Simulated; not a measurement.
TaCuN2 under changes of volume

One of the cells (12.377 Å³/atom); the others are scaled copies at fixed shape and fractional positions:

```
CELL_PARAMETERS angstrom
1.56800 0.90529 5.81267
-1.56800 0.90529 5.81267
0.00000 -1.81057 5.81267
ATOMIC_POSITIONS crystal
Ta 0.50000 0.50000 0.50000
Cu 0.00000 0.00000 0.00000
N 0.88100 0.88100 0.88100
N 0.11900 0.11900 0.11900
```

```yaml
Program: an electronic-structure code
Functional: LDA
Potentials_or_basis: all-electron LAPW, scalar-relativistic
Cutoff: 415 eV (chosen from the basis error)
Basis_error_allowed: 0.002 eV/atom
k_mesh: 10 × 10 × 10
Occupations: fermi-dirac, width 0.05 eV
Spin: no spin polarisation
```

```tsv
volume (Å³/atom)	energy over the lowest point (meV/atom)	pressure (GPa)	gap on the mesh (eV)	largest force (eV/Å)
11.634	120.79	30.5	0.90	7.690
11.881	78.87	23.8	0.91	7.194
12.129	46.82	17.8	0.91	6.726
12.377	23.70	12.3	0.92	6.284
12.624	?	?	?	?
12.872	1.02	2.7	0.92	5.472
13.119	0.00	-1.4	0.92	5.099
```

Q: What does the run at 12.624 Å³/atom give?

A: Energy over the lowest point 8.69 meV/atom; pressure 7.3 GPa; gap on the mesh 0.92 eV; largest force 5.866 eV/Å.

Worked out: A Birch-Murnaghan fit of order 3 (a polynomial in V^(-2/3)) to the other rows has its minimum at 13.04 Å³/atom with B0 = V·E''(V) = 211 GPa and B' = 4.3 at fixed shape and positions, which overstates the stiffness. It gives 8.73 meV/atom at 12.624 Å³/atom, against the run's 8.69, and -dE/dV = 7.3 GPa, against 7.3. A straight line through the other rows of the gap, of slope 0.156 eV per unit of ln V, gives 0.92 eV, against the run's 0.92.

Energies are extrapolated to zero smearing.

Caveats: spin-orbit coupling is left out, which moves the levels of the heavy elements; forces of over 1 eV/Å show positions far from the minimum, so gaps and moduli don't describe the material at rest.

A mesh can miss the band edges.

Time and hardware: 7 timed runs behind this (LDA single point; inputs of 4 atoms) took 44 to 52 s of wall time each (median 50 s), on 2 threads of Intel Xeon Platinum 8488C (Sapphire Rapids). Launch command: `dft run input.yaml --threads 2 --pin off --max-ram 6144MiB --backend cpu --events-out ev --progress --plain --runs-dir out`. The hosts were shared, so the times are rough. The program was a development build.
